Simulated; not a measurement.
TiSi: how the energy converges with the cutoff

TiSi, Pmm2, a = 3.618 Å, b = 6.492 Å, c = 4.973 Å. The structure is a COD entry; whether it is the stable form wasn't checked. The program: PBE, PAW, cutoff varied, Γ-centred 10×6×8 mesh on 8 atoms, Gaussian smearing 0.10 eV; no spin polarisation. Single points at one geometry, the cutoff alone changed; ΔE is the energy at zero smearing over the run at 850 eV (runs within 0.3 meV/atom of it are left out). The runs up to 380 eV lie under the cutoff recommended for these PAW datasets.

| cutoff (eV) | ΔE (meV/atom) |
| --- | --- |
| 150 | 11986.58 |
| 200 | 2723.49 |
| 250 | 544.89 |
| 300 | 73.33 |
| 350 | 6.71 |
| 380 | 2.05 |
| 420 | 1.13 |
| 460 | 0.80 |
| 520 | ? |

**Question.** Assume ΔE falls exponentially with the cutoff, fit y = ln ΔE against x, the cutoff in eV, to the other rows, and predict the missing value.

**Answer.** y = 9.392, 7.910, 6.301, 4.295, 1.904, 0.718, 0.122, -0.223. Means x = 313.8, y = 3.8024; Σ(Δx)² = 82388, ΣΔxΔy = -2802; the slope is their ratio. y = 14.47 − 0.03400 x, a factor of ten per 68 eV. At 520 eV this gives ΔE = 0.04 meV/atom. The run gave 0.41, a ratio of 0.10. Between neighbouring rows the decay runs from a factor of ten per 48 eV to one per 267 eV, so one exponential is only a rough guide.

Cost: 12 of the runs behind this (PBE single point; inputs of 8 atoms) needed 22 s to 2.1 min of wall time each (median 59 s), on 2 threads of Intel Xeon at 2.5 GHz (Skylake/Cascade Lake). Launch command: `dft run input.yaml --threads 2 --pin off --max-ram 5120MiB --backend cpu --events-out ev --progress --plain --runs-dir out`. The hosts were shared, and the program was a development build.
